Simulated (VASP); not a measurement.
Runs of VASP 6.6.1 on VIr3. The structure is cubic, space group Pm-3m (No. 221). The conventional cell has a = 3.834 Å, b = 3.834 Å, c = 3.834 Å, α = 90.00°, β = 90.00°, γ = 90.00°. V (site symmetry m-3m) is surrounded by 12 Ir at 2.71 Å. Ir (site symmetry 4/mmm) has 4 V at 2.71 Å and 8 Ir at 2.71 Å as nearest neighbours. 

```csv
task,cell,k mesh,cutoff (eV),mesh quality,gap on the mesh (eV),pressure (GPa)
single point,"Pm-3m, 14.09 Å³/atom",12 × 12 × 12,520,not flagged,none,(a)
single point,"Pm-3m, 14.1 Å³/atom",4 × 4 × 4,520,coarse,none,0.0
relaxation of cell and atoms,relaxed,12 × 12 × 12,600,not flagged,none,0.2
relaxation of cell and atoms,relaxed,4 × 4 × 4,600,coarse,none,-0.1
```

Alike in all rows: level PBE; potentials or basis VASP PAW PBE potentials, release 64 (V_sv, Ir); no spin polarisation; smearing gaussian 0.1 eV.

**Question.** Estimate the missing entries.

**Answer.** (a) 0.3.

Caveats: some runs use coarse meshes; the relaxation stopped at its first step, so nothing moved (some runs).

A k mesh can miss the band edges, and the runs leave out spin-orbit coupling on Ir.

A gap of «none» marks a metal or a gap under the smearing width.

Wall time of the runs with 4 atoms in the input: PBE single point (2 runs), 11 to 60 s each; PBE cell relaxation (2 runs), 30 to 52 s each. They ran on one MPI rank of Intel Xeon 6975P-C (Granite Rapids). Launch command: `mpirun -np 1 vasp_std > vasp.out`. The times give a sense of scale, and aren't a controlled comparison. The hosts were shared, so the times are rough.
